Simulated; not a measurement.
# H4BrN: single point with PBE

Crystal: H4BrN.

```
Br N H
1.0
     4.00000    0.00000    0.00000
     0.00000    4.00000    0.00000
     0.00000    0.00000    4.00000
Br N H
1 1 4
Direct
  0.51675 0.50839 0.51124
  0.99558 0.00173 0.97866
  0.85206 0.15894 0.85335
  0.84235 0.85668 0.14039
  0.14122 0.84539 0.85386
  0.14689 0.15458 0.14846
```

The cell isn't the ideal one: atoms moved at random, drawn with an rms of 0.05 Å.

- Program: an electronic-structure code
- Task: single point
- Functional: PBE
- Potentials or basis: built-in PAW
- Cutoff: 420 eV (not typed: the program's choice for these potentials)
- k mesh: 7 × 7 × 7
- Occupations: fermi-dirac, width 0.05 eV
- Spin: no spin polarisation

```
Pressure               : 2.9 GPa
Largest force          : 4.931 eV/Å
Band gap on the k mesh : 4.17 eV, indirect (least direct gap 4.20 eV)
```

Forces in eV/Å, atoms in the order of the input:
```
Br  -0.138 -0.033 -0.236
N    0.525  0.523  4.875
H   -1.139  1.089 -1.646
H    0.250  0.299 -0.441
H    1.144 -0.963 -1.490
H   -0.641 -0.914 -1.063
```

Stress tensor (GPa, compression positive):
```
 3.24 -5.46 -0.70
-5.46  3.02 -1.44
-0.70 -1.44  2.41
```

Levels at points of the mesh, in eV from the valence-band top:
| k point | band 4 | band 5 | band 6 | band 7 | band 8 | band 9 | band 10 | band 11 | band 12 | band 13 |
| --- | --- | --- | --- | --- | --- | --- | --- | --- | --- | --- |
| (0.00, 0.00, 0.00) | -7.37 | -7.02 | -0.10 | -0.08 | -0.03 | 4.17 | 6.95 | 7.01 | 8.88 | 9.64 |

Wall time 5.7 s on 2 threads of Arm Neoverse V2, with other jobs on the host, peak memory 0.44 GiB.

Caveat: odd divisions of the mesh miss points on the zone boundary, where band edges often lie, so the gap on the mesh can be too wide; the pressure holds a Pulay correction of +0.3 GPa for the finite cutoff. A k mesh can miss the band edges.
